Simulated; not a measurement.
## MoF₃: all-electron results

```
Mo F
1.0
     3.89850    0.00000    0.00000
     0.00000    3.89850    0.00000
     0.00000    0.00000    3.89850
Mo F
1 3
Cartesian
  0.0000 0.0000 0.0000
  1.9492 0.0000 0.0000
  0.0000 1.9492 0.0000
  0.0000 0.0000 1.9492
```

Atoms are numbered in the order listed.

The cell comes from COD entry 2311072, which wasn't checked; take it as a given geometry.

Spin polarisation is left out, and whether a magnetic state lies lower isn't shown here.

Levels of theory: DFT, PBE, all-electron LAPW, scalar-relativistic; DFT, PBE, PAW with the program's default frozen-core files, scalar-relativistic.

For LAPW: a Γ-centred 9×9×9 k mesh, Fermi–Dirac smearing of 0.08 eV, basis error target 1 meV/atom, no spin polarisation. PAW takes a cutoff of 420 eV at this cell. The runs share mesh, smearing and spin set-up. Values come from LAPW unless marked.

* Pressure at this cell: 16.80 GPa
* Volume per atom: 14.81 Å³

Problem. Predict this quantity. Density of states at the Fermi level (0.2 eV bin).

Solution. 4.77 states/eV per cell.

Problem. Bader charges (from the PAW run): what does the calculation give?

Solution. Mo1 +2.06, F2 -0.69 e.

Problem. Give the computed value. Löwdin charges (with 0.11 e of the cell spilling out of the atomic basis, so their sizes and signs hang on that basis).

Solution. Mo1 1.24, F2 -0.38 e.

Problem. Give the computed value. Band gap.

Solution. none: with an odd electron count and no spin polarisation the bands can't all be full, a metal in this set-up (spin order or a larger cell could open a gap).

Timing: of two timed runs behind this (inputs of 4 atoms), the shorter took 34 s of wall time and the longer 59 s, on one thread (processor not recorded). The program was a development build.
